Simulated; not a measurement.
**HfV2: a fit and a missing row**

HfV2, Fd-3m, a = 7.318 Å. The structure is a COD entry; whether it is the stable form wasn't checked. The program: PBE, PAW, 420 eV, Γ-centred 8×8×8 mesh on 6 atoms, Gaussian smearing 0.10 eV; collinear spin allowed, no moments. Symmetry fixes shape and atoms, so the cell is only scaled; pressure is positive in compression.

| V (Å³/atom) | P (GPa) |
| --- | --- |
| 14.371 | 23.44 |
| 14.861 | 16.21 |
| 15.351 | 9.99 |
| 15.841 | 4.63 |
| 16.331 | 0.01 |
| 16.821 | -3.99 |
| 17.311 | -7.46 |
| 17.964 | ? |

Question: Take V0 = 16.331 Å³/atom, count pressures from its P0 = 0.01 GPa, fit the third-order Birch–Murnaghan form to the other rows, and predict the missing pressure.

Answer: With the Eulerian strain f = ½[(V0/V)^(2/3) − 1] and y = (P − P0)/[3f(1 + 2f)^(5/2)], the form is the line y = B0 + 1.5 B0 (B0′ − 4) f. Rows (f, y): 0.04449, 141.9; 0.03245, 142.2; 0.02106, 142.5; 0.01026, 142.7; -0.00976, 143.5; -0.01905, 144.0. Means f = 0.01324, y = 142.80; Σ(Δf)² = 0.002987, ΣΔfΔy = -0.09655; the slope is their ratio. y = 143.2 − 32.32 f GPa, so B0 = 143.2 GPa and B0′ = 4 + 2 × (-32.32)/(3 × 143.2) = 3.85. At V = 17.964, f = -0.03078, y = 144.19 and P = -11.35 GPa. The run gave -11.40 GPa, so the fit is 0.05 GPa too high, a small miss on the scale of the series. The form still works here, 22 % of the fitted range beyond its end.

Spin–orbit coupling is left out, which can shift energies with elements as heavy as these.

Cost: 8 runs of about 5.7 core-minutes in all, on Arm Neoverse V1 (shared hosts).